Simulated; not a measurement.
Crystal: AlAs.

```xyz
2
Lattice="0.0000 2.8304 2.8304 2.8304 0.0000 2.8304 2.8304 2.8304 0.0000" Properties=species:S:1:pos:R:3 pbc="T T T"
As    4.2456    4.2456    4.2456
Al    0.0000    0.0000    0.0000
```

Base run:

| Property | Result |
| --- | --- |
| Program | unnamed code |
| Functional | rPW86-PBE |
| Potentials or basis | built-in PAW |
| Cutoff | 420 eV (not typed: the program's choice for these potentials) |
| k mesh | 8 × 8 × 8 |
| Occupations | fermi-dirac, width 0.05 eV |
| Spin | no spin polarisation |

Its results: band gap on the k mesh 1.58 eV, indirect (least direct gap 2.00 eV); pressure 4.7 GPa.

Question: The run is repeated on the same cell with these changes: functional from rPW86-PBE to PBE. What comes out?

Answer: Band gap on the k mesh 1.44 eV, indirect (least direct gap 2.05 eV); pressure 2.6 GPa.

Caveats: the PAW data sets come from PBE, with cores solved anew for the run's functional, which leaves a small shift of forces and pressure (some runs).

Wall-clock times with 2 atoms in the input: rPW86-PBE band structure, 8.9 s; PBE band structure, 12 s. They ran on 2 threads of Intel Xeon at 2.5 GHz (Skylake/Cascade Lake). This isn't a like-for-like benchmark. The hosts were shared, and the program was a development build.
